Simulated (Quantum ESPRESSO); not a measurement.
# InP (F-43m) in Quantum ESPRESSO: a series of runs

One crystal, InP, is run at these levels: BEEF-vdW; tasks: single point, equation of state.

Program: Quantum ESPRESSO 7.5. These are calculated values, not measurements. Logs are shortened: lines on timing, memory, paths and dates and some standing lists are left out, and cuts for length are marked.

## 1. The crystal as given

Symmetry: F-43m, No. 216, cubic system. The conventional cell has a = 5.861 Å, b = 5.861 Å, c = 5.861 Å, α = 90.00°, β = 90.00°, γ = 90.00°. In (site symmetry -43m) has 4 P at 2.54 Å as nearest neighbours. P (site symmetry -43m) has 4 In at 2.54 Å as nearest neighbours.

## 2. Single point, BEEF-vdW, 23.66 Å³/atom

Input file pw.in:

```
&CONTROL
  calculation = 'scf'
  prefix = 'pwscf'
  outdir = './tmp'
  pseudo_dir = './pseudo'
  tprnfor = .true.
  tstress = .true.
  disk_io = 'nowf'
/
&SYSTEM
  ibrav = 0
  nat = 2
  ntyp = 2
  ecutwfc = 70
  nbnd = 15
  input_dft = 'beef-vdw'
  occupations = 'smearing'
  smearing = 'fd'
  degauss = 0.00367493
/
&ELECTRONS
  conv_thr = 4d-10
  electron_maxstep = 120
  mixing_beta = 0.5
/
ATOMIC_SPECIES
In   114.8180 In.upf
P     30.9738 P.upf
CELL_PARAMETERS angstrom
   0.0000000000    2.8706770916    2.8706770916
   2.8706770916    0.0000000000    2.8706770916
   2.8706770916    2.8706770916    0.0000000000
ATOMIC_POSITIONS crystal
In     0.0000000000    0.0000000000    0.0000000000
P      0.7500000000    0.7500000000    0.7500000000
K_POINTS automatic
8 8 8 0 0 0
```

Potentials or basis: PseudoDojo 0.4.1 SR PBE standard.

Started as:

```
$ OMP_NUM_THREADS=1 pw.x -in pw.in > pw.out
```

pw.out:

```text
This program is part of the open-source Quantum ESPRESSO suite
     for quantum simulation of materials; please cite
         "P. Giannozzi et al., J. Phys.:Condens. Matter 21 395502 (2009);
         "P. Giannozzi et al., J. Phys.:Condens. Matter 29 465901 (2017);
         "P. Giannozzi et al., J. Chem. Phys. 152 154105 (2020);
     in publications or presentations arising from this work. More details at

     **************************************************************************
     Initializing libbeef V0.1.2 with the BEEF-vdW functional.
     Citation: Wellendorff et al., PRB 85, 235149 (2012).
     **************************************************************************

     IMPORTANT: XC functional enforced from input :
     Exchange-correlation= BEEF-VDW
                           (   1   4  43  14   2   0   0)
     Any further DFT definition will be discarded
     Please, verify this is what you really want

     Message from routine setup:
     using ibrav=0 with symmetry is DISCOURAGED, use correct ibrav instead

     G-vector sticks info
     --------------------
     sticks:   dense  smooth     PW     G-vecs:    dense   smooth      PW
     Sum        1135    1135    337                25125    25125    4015

     Using Slab Decomposition

     bravais-lattice index     =            0
     lattice parameter (alat)  =       7.6718  a.u.
     unit-cell volume          =     319.2858 (a.u.)^3
     number of atoms/cell      =            2
     number of atomic types    =            2
     number of electrons       =        18.00
     number of Kohn-Sham states=           15
     kinetic-energy cutoff     =      70.0000  Ry
     charge density cutoff     =     280.0000  Ry
     scf convergence threshold =      4.0E-10
     mixing beta               =       0.5000
     number of iterations used =            8  plain     mixing
     Exchange-correlation= BEEF-VDW
                           (   1   4  43  14   2   0   0)

     celldm(1)=   7.671817  celldm(2)=   0.000000  celldm(3)=   0.000000
     celldm(4)=   0.000000  celldm(5)=   0.000000  celldm(6)=   0.000000

     crystal axes: (cart. coord. in units of alat)
               a(1) = (   0.000000   0.707107   0.707107 )
               a(2) = (   0.707107   0.000000   0.707107 )
               a(3) = (   0.707107   0.707107   0.000000 )

     reciprocal axes: (cart. coord. in units 2 pi/alat)
               b(1) = ( -0.707107  0.707107  0.707107 )
               b(2) = (  0.707107 -0.707107  0.707107 )
               b(3) = (  0.707107  0.707107 -0.707107 )

     PseudoPot. # 1 for In read from file:
     In.upf
     Pseudo is Norm-conserving + core correction, Zval = 13.0
     Generated using ONCVPSP code by D. R. Hamann
     Using radial grid of 1964 points,  6 beta functions with:
                l(1) =   0
                l(2) =   0
                l(3) =   1
                l(4) =   1
                l(5) =   2
                l(6) =   2

     PseudoPot. # 2 for P  read from file:
     P.upf
     Pseudo is Norm-conserving + core correction, Zval =  5.0
     Generated using ONCVPSP code by D. R. Hamann
     Using radial grid of 1298 points,  6 beta functions with:
                l(1) =   0
                l(2) =   0
                l(3) =   1
                l(4) =   1
                l(5) =   2
                l(6) =   2

     atomic species   valence    mass     pseudopotential
     In               13.00   114.81800     In( 1.00)
     P                 5.00    30.97380     P ( 1.00)

     24 Sym. Ops. (no inversion) found

   Cartesian axes

     site n.     atom                  positions (alat units)
         1        In     tau(   1) = (   0.0000000   0.0000000   0.0000000  )
         2        P      tau(   2) = (   1.0606602   1.0606602   1.0606602  )

     number of k points=    29  Fermi-Dirac smearing, width (Ry)=  0.0037
                       cart. coord. in units 2pi/alat
        k(    1) = (   0.0000000   0.0000000   0.0000000), wk =   0.0039062
        k(    2) = (   0.0883883   0.0883883  -0.0883883), wk =   0.0312500
        k(    3) = (   0.1767767   0.1767767  -0.1767767), wk =   0.0312500
        k(    4) = (   0.2651650   0.2651650  -0.2651650), wk =   0.0312500
        k(    5) = (  -0.3535534  -0.3535534   0.3535534), wk =   0.0156250
        k(    6) = (   0.1767767   0.0000000   0.0000000), wk =   0.0234375
[... 21 lines left out ...]
        k(   28) = (  -0.7071068   0.1767767  -0.0000000), wk =   0.0468750
        k(   29) = (  -0.7071068   0.3535534   0.0000000), wk =   0.0234375

     Dense  grid:    25125 G-vectors     FFT dimensions: (  45,  45,  45)

     Initial potential from superposition of free atoms

     starting charge      17.9960, renormalised to      18.0000

     %%%%%%%%%%%%%%%%%%%%%%%%%%%%%%%%%%%%%%%%%%%%%%%%%%%%%%%%%%%%%%%%%%%%%%%%
     %                                                                      %
     % You are using vdW-DF, which was implemented by the Thonhauser group. %
     % Please cite the following two papers that made this development      %
     % possible and the two reviews that describe the various versions:     %
     %                                                                      %
     %   T. Thonhauser et al., PRL 115, 136402 (2015).                      %
     %   T. Thonhauser et al., PRB 76, 125112 (2007).                       %
     %   K. Berland et al., Rep. Prog. Phys. 78, 066501 (2015).             %
     %   D.C. Langreth et al., J. Phys.: Condens. Matter 21, 084203 (2009). %
     %                                                                      %
     % If you are calculating stress with vdW-DF, please also cite:         %
     %                                                                      %
     %   R. Sabatini et al., J. Phys.: Condens. Matter 24, 424209 (2012).   %
     %                                                                      %
     %%%%%%%%%%%%%%%%%%%%%%%%%%%%%%%%%%%%%%%%%%%%%%%%%%%%%%%%%%%%%%%%%%%%%%%%

     %%%%%%%%%%%%%%%%%%%%%%%%%%%%%%%%%%%%%%%%%%%%%%%%%%%%%%%%%%%%%%%%%%%%%%%%
     %                                                                      %
     %  vdW-DF NEWS:                                                        %
     %                                                                      %
     %  * vdW-DF3 is now available. DOI: 10.1021/acs.jctc.0c00471           %
     %    use with input_dft = 'vdW-DF3-opt1' or 'vdW-DF3-opt2'             %
     %                                                                      %
     %  * Unscreened and range-separated hybrid vdW-DF-cx functionals       %
     %    DOI: 10.1063/1.4986522 and 10.1088/1361-648X/ac2ad2               %
     %    use with input_dft = 'vdW-DF-cx0'    and 'vdW-DF-ahcx'            %
     %  * Unscreened and range-separated hybrid vdW-DF2-b86r functionals    %
     %    DOI: 10.1063/1.4986522 and DOI: 10.1103/PhysRevX.12.041003        %
     %    use with input_dft = 'vdW-DF2-br0' and 'vdW-DF2-ahbr'             %
     %                                                                      %
     %%%%%%%%%%%%%%%%%%%%%%%%%%%%%%%%%%%%%%%%%%%%%%%%%%%%%%%%%%%%%%%%%%%%%%%%

     Starting wfcs are   13 randomized atomic wfcs +    2 random wfcs

     Self-consistent Calculation

     iteration #  1     ecut=    70.00 Ry     beta= 0.50
     Davidson diagonalization with overlap
     ethr =  1.00E-02,  avg # of iterations =  5.7

     Threshold (ethr) on eigenvalues was too large:
     Diagonalizing with lowered threshold

     Davidson diagonalization with overlap
     ethr =  6.97E-04,  avg # of iterations =  1.9

     total energy              =    -148.30585156 Ry
     estimated scf accuracy    <       0.12285724 Ry
[... 50 lines left out ...]
     iteration #  9     ecut=    70.00 Ry     beta= 0.50
     Davidson diagonalization with overlap
     ethr =  3.43E-12,  avg # of iterations =  3.5

     End of self-consistent calculation

          k = 0.0000 0.0000 0.0000 (  3143 PWs)   bands (ev):

    -6.9544  -6.9544  -6.9544  -6.7890  -6.7890  -4.1802   7.7149   7.7149
     7.7149   8.8546  11.9305  11.9305  11.9305  16.8442  17.3257

          k = 0.0884 0.0884-0.0884 (  3164 PWs)   bands (ev):
[... 16 lines left out ...]
    -7.0822  -6.9111  -6.9111  -6.7724  -6.7724  -2.3079   1.7454   6.6814
     6.6814   9.4786  12.6537  12.6537  15.1366  17.7045  18.6117

          k = 0.1768 0.0000 0.0000 (  3163 PWs)   bands (ev):

    -6.9902  -6.9377  -6.9377  -6.7960  -6.7832  -3.9268   6.2451   7.1642
     7.1642  10.2385  11.2922  12.7047  12.7047  15.7121  17.4688

          k = 0.2652 0.0884-0.0884 (  3161 PWs)   bands (ev):
[... 21 lines left out ...]
    -7.0472  -6.9169  -6.9137  -6.7919  -6.7785  -3.0736   3.5591   5.9138
     7.0714  10.5138  12.6755  12.8047  13.5043  15.8962  17.7877

          k = 0.0000-0.1768 0.1768 (  3160 PWs)   bands (ev):

    -7.0053  -6.9362  -6.9285  -6.7937  -6.7833  -3.6839   5.1724   6.5712
     7.4635  10.3740  12.0642  12.3685  13.0817  15.8477  16.8697

          k = 0.3536 0.0000 0.0000 (  3178 PWs)   bands (ev):

    -7.0654  -6.8961  -6.8961  -6.8158  -6.7689  -3.2176   4.3723   6.2149
     6.2149  10.3018  11.1129  14.3477  14.3477  14.9422  17.8668

          k = 0.4419 0.0884-0.0884 (  3156 PWs)   bands (ev):
[... 11 lines left out ...]
    -7.0985  -6.8936  -6.8753  -6.7955  -6.7773  -1.9249   2.0764   4.4644
     6.1406  10.6436  12.8692  14.1568  14.8702  16.7655  17.1853

          k = 0.0000-0.3536 0.3536 (  3150 PWs)   bands (ev):

    -7.0759  -6.9028  -6.8934  -6.7902  -6.7825  -2.4604   2.8229   4.7282
     6.6232  10.9637  12.9838  13.5403  13.6033  16.0100  18.5545

          k = 0.5303-0.0000 0.0000 (  3162 PWs)   bands (ev):

    -7.1304  -6.8531  -6.8531  -6.8382  -6.7547  -2.2282   2.6506   5.5045
     5.5045   9.7087  10.4958  16.2825  16.2825  16.3691  18.3790

          k =-0.0884-0.6187 0.6187 (  3166 PWs)   bands (ev):

    -7.1401  -6.8543  -6.8440  -6.8338  -6.7544  -1.7506   2.0220   4.8886
     5.4161   9.9031  10.8082  15.9576  16.3976  17.8505  18.8260

          k = 0.0000-0.5303 0.5303 (  3180 PWs)   bands (ev):

    -7.1240  -6.8718  -6.8516  -6.8186  -6.7656  -1.6046   1.9178   4.2106
     5.6540  10.1949  12.3190  15.4921  15.5700  16.4872  17.8490

          k =-0.7071 0.0000 0.0000 (  3138 PWs)   bands (ev):

    -7.1552  -6.8480  -6.8348  -6.8348  -6.7488  -1.5968   1.7640   5.2491
     5.2491   9.5527  10.1019  17.4689  17.7763  17.7763  19.8453

          k = 0.3536 0.1768 0.0000 (  3151 PWs)   bands (ev):

    -7.0626  -6.9059  -6.8987  -6.8064  -6.7714  -3.0097   3.7620   5.6176
     6.5861  11.1659  11.4571  13.1213  14.1515  15.7984  18.1811

          k =-0.2652-0.4419 0.6187 (  3156 PWs)   bands (ev):
[... 16 lines left out ...]
    -7.1166  -6.8828  -6.8527  -6.8131  -6.7682  -1.6728   2.0060   4.4149
     5.3186  11.0509  12.3435  13.8144  15.5000  16.9838  19.2379

          k = 0.0000-0.3536 0.5303 (  3144 PWs)   bands (ev):

    -7.1043  -6.8932  -6.8606  -6.8036  -6.7754  -1.8135   2.1570   4.2859
     5.6457  11.3869  12.7378  13.2568  15.5588  16.3111  17.9939

          k =-0.7071 0.1768-0.0000 (  3176 PWs)   bands (ev):

    -7.1379  -6.8586  -6.8473  -6.8250  -6.7580  -1.5507   1.8407   4.9003
     4.9065  10.5124  10.9845  15.7159  15.7965  18.3148  19.1592

          k =-0.7071 0.3536 0.0000 (  3156 PWs)   bands (ev):

    -7.1171  -6.8858  -6.8470  -6.8103  -6.7718  -1.5033   1.9277   4.5862
     4.6203  12.1416  12.3802  13.5893  14.1038  18.4757  19.2759

     the Fermi energy is     8.3152 ev

!    total energy              =    -148.33085194 Ry
     estimated scf accuracy    <          1.6E-10 Ry
     smearing contrib. (-TS)   =      -0.00000001 Ry
     internal energy E=F+TS    =    -148.33085193 Ry

     The total energy is F=E-TS. E is the sum of the following terms:
     one-electron contribution =     -46.97174371 Ry
     hartree contribution      =      36.17632161 Ry
     xc contribution           =     -45.94531499 Ry
     ewald contribution        =     -91.59011484 Ry

     convergence has been achieved in   9 iterations

     Forces acting on atoms (cartesian axes, Ry/au):

     atom    1 type  1   force =     0.00000000    0.00000000    0.00000000
     atom    2 type  2   force =     0.00000000   -0.00000000   -0.00000000

     Total force =     0.000000     Total SCF correction =     0.000000

     Computing stress (Cartesian axis) and pressure

          total   stress  (Ry/bohr**3)                   (kbar)     P=       92.81
   0.00063088  -0.00000000  -0.00000000           92.81       -0.00       -0.00
  -0.00000000   0.00063088  -0.00000000           -0.00       92.81       -0.00
  -0.00000000  -0.00000000   0.00063088           -0.00       -0.00       92.81

=------------------------------------------------------------------------------=
   JOB DONE.
=------------------------------------------------------------------------------=
```

Wall time 91 s (1 thread of Arm Neoverse V1, shared host); peak memory 0.13 GiB.

Results:

```
Free energy            : -2018.1441 eV
Pressure               : 9.3 GPa
Band gap on the k mesh : 1.14 eV, direct
```

Caveat: the potentials were made for another functional, which shifts forces and pressure; spin-orbit coupling is left out, which moves the levels of the heavy elements.

## 3. Single point, BEEF-vdW, 24.16 Å³/atom

Edit pw.in of step 2 so:

```diff
@@ -29,5 +29,5 @@
 CELL_PARAMETERS angstrom
-   0.0000000000    2.8706770916    2.8706770916
-   2.8706770916    0.0000000000    2.8706770916
-   2.8706770916    2.8706770916    0.0000000000
+   0.0000000000    2.8908937935    2.8908937935
+   2.8908937935    0.0000000000    2.8908937935
+   2.8908937935    2.8908937935    0.0000000000
 ATOMIC_POSITIONS crystal
```

Potentials or basis: PseudoDojo 0.4.1 SR PBE standard.

Started as:

```
$ OMP_NUM_THREADS=1 pw.x -in pw.in > pw.out
```

It took 88 s on 1 thread of Arm Neoverse V1, shared host; peak memory 0.13 GiB.

Results (log left out):

```
Free energy            : -2018.1961 eV
Pressure               : 7.3 GPa
Band gap on the k mesh : 1.02 eV, direct
```

Caveat: the potentials were made for another functional, which shifts forces and pressure; spin-orbit coupling is left out, which moves the levels of the heavy elements.

## 4. Single point, BEEF-vdW, 24.66 Å³/atom

Edit pw.in of step 3 so:

```diff
@@ -29,5 +29,5 @@
 CELL_PARAMETERS angstrom
-   0.0000000000    2.8908937935    2.8908937935
-   2.8908937935    0.0000000000    2.8908937935
-   2.8908937935    2.8908937935    0.0000000000
+   0.0000000000    2.9108316221    2.9108316221
+   2.9108316221    0.0000000000    2.9108316221
+   2.9108316221    2.9108316221    0.0000000000
 ATOMIC_POSITIONS crystal
```

Started as:

```
$ OMP_NUM_THREADS=1 pw.x -in pw.in > pw.out
```

Wall time 88 s (1 thread of Arm Neoverse V1, shared host); peak memory 0.13 GiB.

The run converged. Its results:

| Quantity | Value |
| --- | --- |
| Free energy | -2018.2363 eV |
| Pressure | 5.5 GPa |
| Band gap on the k mesh | 0.90 eV, direct |

Caveat: the potentials were made for another functional, which shifts forces and pressure; spin-orbit coupling is left out, which moves the levels of the heavy elements.

## 5. Single point, BEEF-vdW, 25.17 Å³/atom

Edit pw.in of step 4 so:

```diff
@@ -29,5 +29,5 @@
 CELL_PARAMETERS angstrom
-   0.0000000000    2.9108316221    2.9108316221
-   2.9108316221    0.0000000000    2.9108316221
-   2.9108316221    2.9108316221    0.0000000000
+   0.0000000000    2.9305000000    2.9305000000
+   2.9305000000    0.0000000000    2.9305000000
+   2.9305000000    2.9305000000    0.0000000000
 ATOMIC_POSITIONS crystal
```

Started as:

```
$ OMP_NUM_THREADS=1 pw.x -in pw.in > pw.out
```

Wall time 88 s (1 thread of Arm Neoverse V1, shared host); peak memory 0.13 GiB.

Results (log left out):

| Property | Result |
| --- | --- |
| Free energy | -2018.2659 eV |
| Pressure | 3.9 GPa |
| Band gap on the k mesh | 0.78 eV, direct |

Caveat: the potentials were made for another functional, which shifts forces and pressure; spin-orbit coupling is left out, which moves the levels of the heavy elements.

## 6. Single point, BEEF-vdW, 25.67 Å³/atom

Edit pw.in of step 5 so:

```diff
@@ -29,5 +29,5 @@
 CELL_PARAMETERS angstrom
-   0.0000000000    2.9305000000    2.9305000000
-   2.9305000000    0.0000000000    2.9305000000
-   2.9305000000    2.9305000000    0.0000000000
+   0.0000000000    2.9499078504    2.9499078504
+   2.9499078504    0.0000000000    2.9499078504
+   2.9499078504    2.9499078504    0.0000000000
 ATOMIC_POSITIONS crystal
```

Potentials or basis: PseudoDojo 0.4.1 SR PBE standard.

Started as:

```
$ OMP_NUM_THREADS=1 pw.x -in pw.in > pw.out
```

It took 91 s on 1 thread of Arm Neoverse V1, shared host; peak memory 0.13 GiB.

The run converged. Its results:

| Item | Value |
| --- | --- |
| Free energy | -2018.2861 eV |
| Pressure | 2.5 GPa |
| Band gap on the k mesh | 0.66 eV, direct |

Caveat: the potentials were made for another functional, which shifts forces and pressure; spin-orbit coupling is left out, which moves the levels of the heavy elements.

## 7. Single point, BEEF-vdW, 26.17 Å³/atom

Edit pw.in of step 6 so:

```diff
@@ -29,5 +29,5 @@
 CELL_PARAMETERS angstrom
-   0.0000000000    2.9499078504    2.9499078504
-   2.9499078504    0.0000000000    2.9499078504
-   2.9499078504    2.9499078504    0.0000000000
+   0.0000000000    2.9690636329    2.9690636329
+   2.9690636329    0.0000000000    2.9690636329
+   2.9690636329    2.9690636329    0.0000000000
 ATOMIC_POSITIONS crystal
```

Started as:

```
$ OMP_NUM_THREADS=1 pw.x -in pw.in > pw.out
```

Run time: 91 s. Hardware: 1 thread of Arm Neoverse V1, shared host; peak memory 0.13 GiB.

It converged, with:

- Free energy: -2018.2977 eV
- Pressure: 1.2 GPa
- Band gap on the k mesh: 0.55 eV, direct

Caveat: the potentials were made for another functional, which shifts forces and pressure; spin-orbit coupling is left out, which moves the levels of the heavy elements.

## 8. Single point, BEEF-vdW, 26.68 Å³/atom

Edit pw.in of step 7 so:

```diff
@@ -29,5 +29,5 @@
 CELL_PARAMETERS angstrom
-   0.0000000000    2.9690636329    2.9690636329
-   2.9690636329    0.0000000000    2.9690636329
-   2.9690636329    2.9690636329    0.0000000000
+   0.0000000000    2.9879753761    2.9879753761
+   2.9879753761    0.0000000000    2.9879753761
+   2.9879753761    2.9879753761    0.0000000000
 ATOMIC_POSITIONS crystal
```

Started as:

```
$ OMP_NUM_THREADS=1 pw.x -in pw.in > pw.out
```

Wall time 92 s (1 thread of Arm Neoverse V1, shared host); peak memory 0.13 GiB.

The run converged. Its results:

```
Free energy            : -2018.3018 eV
Pressure               : 0.1 GPa
Band gap on the k mesh : 0.44 eV, direct
```

Caveat: the potentials were made for another functional, which shifts forces and pressure; spin-orbit coupling is left out, which moves the levels of the heavy elements.

## 9. Equation of state, BEEF-vdW

Potentials or basis: PseudoDojo 0.4.1 SR PBE standard.

This step only gathers the single runs of the series.

What came out:

| Property | Result |
| --- | --- |
| Equilibrium volume | 26.71 Å³/atom (rough: see the caveat) |
| Bulk modulus | 57 GPa (rough) |

Energy against volume, from the lowest point:
| volume (Å³/atom) | energy (meV/atom) |
| --- | --- |
| 23.657 | 78.86 |
| 24.160 | 52.86 |
| 24.663 | 32.75 |
| 25.167 | 17.92 |
| 25.670 | 7.84 |
| 26.173 | 2.01 |
| 26.677 | 0.00 |

Caveat: the potentials were made for another functional, which shifts forces and pressure; the minimum lies near or beyond the end of the volumes run.
